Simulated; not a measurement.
The system is SnPt.

```
CELL_PARAMETERS angstrom
4.10140 0.00000 0.00000
-2.05070 3.55192 0.00000
0.00000 0.00000 5.44050
ATOMIC_POSITIONS crystal
Pt 0.00000 0.00000 0.50000
Pt 0.00000 0.00000 0.00000
Sn 0.66667 0.33333 0.75000
Sn 0.33333 0.66667 0.25000
```

Base run:

| Property | Result |
| --- | --- |
| Program | unnamed code |
| Functional | r2SCAN |
| Potentials or basis | built-in PAW |
| Cutoff | 500 eV (not typed: the program's choice for these potentials) |
| k mesh | 8 × 8 × 5 |
| Occupations | fermi-dirac, width 0.05 eV |
| Spin | no spin polarisation |

Its results: band gap on the k mesh none (metal or under the smearing width); pressure 3.7 GPa.

Question: The run is repeated on the same cell with these changes: functional from r2SCAN to PBE; cutoff from 500 eV (not typed: the program's choice for these potentials) to 420 eV (not typed: the program's choice for these potentials); occupations from fermi-dirac, width 0.05 eV to gaussian, width 0.012 eV. What comes out?

Answer: Band gap on the k mesh none (metal or under the smearing width); pressure 7.7 GPa.

Caveats: spin-orbit coupling is left out, which moves the levels of the heavy elements (some runs); the PAW data sets come from PBE, with cores solved anew for the run's functional, which leaves a small shift of forces and pressure (some runs).

Wall time of the runs with 4 atoms in the input: PBE single point, 3.6 s; r2SCAN band structure, 18 s. They ran on one thread of Intel Xeon at 2.3 GHz. Launch command: `dft run input.yaml --threads 1 --pin off --max-ram 3584MiB --backend cpu --events-out ev --progress --plain --runs-dir out`. This isn't a like-for-like benchmark. The hosts were shared, so the times are rough. The program was a development build.
